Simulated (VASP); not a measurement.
Crystal: CrPdO2.

```
Cr Pd O
1.0
     1.47206    0.84989    6.01940
    -1.47206    0.84989    6.01940
     0.00000   -1.69978    6.01940
Cr Pd O
1 1 2
Direct
  0.50000 0.50000 0.50000
  0.00000 0.00000 0.00000
  0.88867 0.88867 0.88867
  0.11133 0.11133 0.11133
```

The cell is a database's computed one.

| Quantity | Value |
| --- | --- |
| Program | VASP 6.6.1 |
| Task | relaxation of cell and atoms |
| Functional | PBE |
| Potentials or basis | VASP PAW PBE potentials, release 64 (Cr_pv, Pd, O) |
| Cutoff | 600 eV |
| k mesh | 15 × 15 × 14 |
| Occupations | methfessel-paxton, width 0.1 eV |
| Spin | collinear spin, ferromagnetic start |
| Starting moments | [3.0, 0.0, 0.0, 0.0] μB |
| Hubbard terms | Cr d U = 3.7 eV |

At the start: pressure 8.7 GPa; volume 11.30 Å³/atom.

Task: Where does the relaxation end?

Result: Over 13 steps the energy falls by 15.8 meV/atom and the volume is 11.84 Å³/atom (+4.8 %); space group R-3m (No. 166, to 0.05 Å); moment 2.93 μB per cell.

The path:
| step | energy change (eV) | largest force (eV/Å) | pressure (GPa) | volume (Å³) |
| --- | --- | --- | --- | --- |
| 1 | 0.0000 | 0.5424 | 8.68 | 45.18 |
| 2 | -0.0070 | 0.5210 | -7.00 | 49.30 |
| 3 | -0.0605 | 0.0491 | -0.12 | 47.22 |
| 4 | -0.0605 | 0.0389 | 0.07 | 47.18 |
| 5 | -0.0626 | 0.0887 | 0.38 | 47.21 |
| 6 | -0.0626 | 0.0965 | 0.40 | 47.21 |
| 7 | -0.0631 | 0.0032 | -0.16 | 47.41 |
| 8 | -0.0632 | 0.0170 | -0.08 | 47.38 |
| 9 | -0.0632 | 0.0147 | -0.08 | 47.39 |
| 10 | -0.0631 | 0.0093 | -0.15 | 47.40 |
| 11 | -0.0632 | 0.0129 | -0.12 | 47.39 |
| 12 | -0.0632 | 0.0120 | 0.11 | 47.35 |
| 13 | -0.0632 | 0.0037 | -0.03 | 47.36 |

Final structure:
```cif
data_structure
_symmetry_space_group_name_H-M 'P 1'
_symmetry_Int_Tables_number 1
_cell_length_a 6.2967
_cell_length_b 6.2967
_cell_length_c 6.2967
_cell_angle_alpha 27.619
_cell_angle_beta 27.619
_cell_angle_gamma 27.619
_cell_volume 47.36
loop_
_atom_site_label
_atom_site_type_symbol
_atom_site_fract_x
_atom_site_fract_y
_atom_site_fract_z
_atom_site_occupancy
Cr1 Cr 0.50000 0.50000 0.50000 1
Pd1 Pd 0.00000 0.00000 0.00000 1
O1 O 0.88903 0.88903 0.88903 1
O2 O 0.11097 0.11097 0.11097 1
```

Caveat: a cell with one magnetic atom can't hold antiferromagnetic order, which such compounds often take.

Timing: the PBE+U cell relaxation behind this (4 atoms in its input) took 3.1 h of wall time on 2 MPI ranks of Intel Xeon Platinum 8559C (Emerald Rapids). Launch command: `mpirun -np 2 vasp_std > vasp.out`. The host was shared with other jobs.
